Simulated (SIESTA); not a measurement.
**ZrO2 in SIESTA: the effect of basis**

ZrO2:

```xyz
12
Lattice="5.2600 0.0000 0.0000 0.0000 5.0680 0.0000 0.0000 0.0000 5.0770" Properties=species:S:1:pos:R:3 pbc="T T T"
Zr    2.7878    3.7148    1.2692
Zr    2.4722    1.3532    3.8077
Zr    0.1578    1.3532    1.2692
Zr    5.1022    3.7148    3.8077
O     3.8345    2.3465    2.5385
O     1.4255    2.7215    0.0000
O     1.2045    2.7215    2.5385
O     4.0555    2.3465    0.0000
O     4.5289    4.7234    2.0003
O     0.7311    0.3446    4.5388
O     1.8989    0.3446    2.0003
O     3.3611    4.7234    4.5388
```

Measurements of this composition are mostly on another form, of space group No. 14.

Alike in all runs:

```yaml
Program: SIESTA 5.4.2
Task: band structure
Functional: PBE
Potentials_or_basis: PseudoDojo 0.4 standard (PBE files)
Grid_cutoff: 800 Ry
Energy_shift: 0.003 Ry
k_mesh: 4 × 4 × 4
Occupations: fermi-dirac, width 0.05 eV
Spin: no spin polarisation
```

| basis | gap on the mesh (eV) | pressure (GPa) | largest force (eV/Å) |
| --- | --- | --- | --- |
| SZ | 2.95 | 7.7 | 0.48 |
| SZP | 3.29 | 14.1 | 0.43 |
| DZ | 3.69 | 11.9 | 0.37 |
| DZP | 3.66 | 11.7 | 0.28 |
| DZDP | ? | ? | ? |
| TZP | 3.72 | 9.7 | 0.23 |
| TZDP | 3.76 | 9.7 | 0.24 |

Q: What does the run with basis DZDP give?

A: gap on the mesh 3.72 eV; pressure 11.1 GPa; largest force 0.29 eV/Å.

Caveats: the basis of atomic orbitals isn't converged, which shifts pressures, moduli and gaps; the basis has no polarisation orbitals (some runs).

Time and hardware: 7 timed runs behind this (PBE band structure; inputs of 12 atoms) took 67 s to 9 min of wall time each (median 4.1 min), on one thread of Intel Xeon Platinum 8488C (Sapphire Rapids). Launch command of the longest: `siesta < ZrO2.fdf > ZrO2.out 2>&1`. The hosts were shared with other jobs.
